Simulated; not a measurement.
The system is CrBr2.

```
Br Cr
1.0
     3.74467   -1.83106    0.00000
     3.74467    1.83106    0.00000
    -0.72685    0.00000    6.46595
Br Cr
2 1
Direct
  0.35423 0.35423 0.76677
  0.64577 0.64577 0.23323
  0.00000 0.00000 0.00000
```

The cell is a database's computed one.

Base run:

```yaml
Program: an electronic-structure code
Functional: PBEsol
Potentials_or_basis: built-in PAW
Cutoff: "420 eV (not typed: the program's choice for these potentials)"
k_mesh: 8 × 8 × 4
Occupations: fermi-dirac, width 0.05 eV
Spin: collinear spin, ferromagnetic start
Starting_moments: "[0.0, 0.0, 3.0] μB"
Hubbard_terms: Cr d U = 1 eV
```

Its results: band gap on the k mesh 0.81 eV, indirect (least direct gap 1.03 eV); pressure -1.9 GPa; net moment 4.00 μB per cell; site moments Br -0.03; Cr +3.53 μB; largest force 0.309 eV/Å.

Problem. The run is repeated on the same cell with these changes: hubbard terms from Cr d U = 1 eV to Cr d U = 3 eV. What comes out?

Solution. Band gap on the k mesh 1.44 eV, indirect (least direct gap 1.67 eV); pressure -1.0 GPa; net moment 4.00 μB per cell; site moments Br -0.05; Cr +3.58 μB; largest force 0.148 eV/Å.

Caveats: the magnetic or orbital state may not be the lowest; this functional lacks dispersion, which binds the layers, so the pressure and a relaxed spacing across them are unreliable; the PAW data sets come from PBE, with cores solved anew for the run's functional, which leaves a small shift of forces and pressure; the density of states is complete only up to the lowest level of the last band computed.

A k mesh can miss the band edges.

Run times: of two timed runs behind this (inputs of 3 atoms), the shorter took 19 s of wall time and the longer 23 s, on 2 threads of Intel Xeon Platinum 8488C (Sapphire Rapids). Launch command: `dft run input.yaml --threads 2 --pin off --max-ram 5632MiB --backend cpu --events-out ev --progress --plain --runs-dir out`. The hosts were shared with other jobs. The program was a development build.
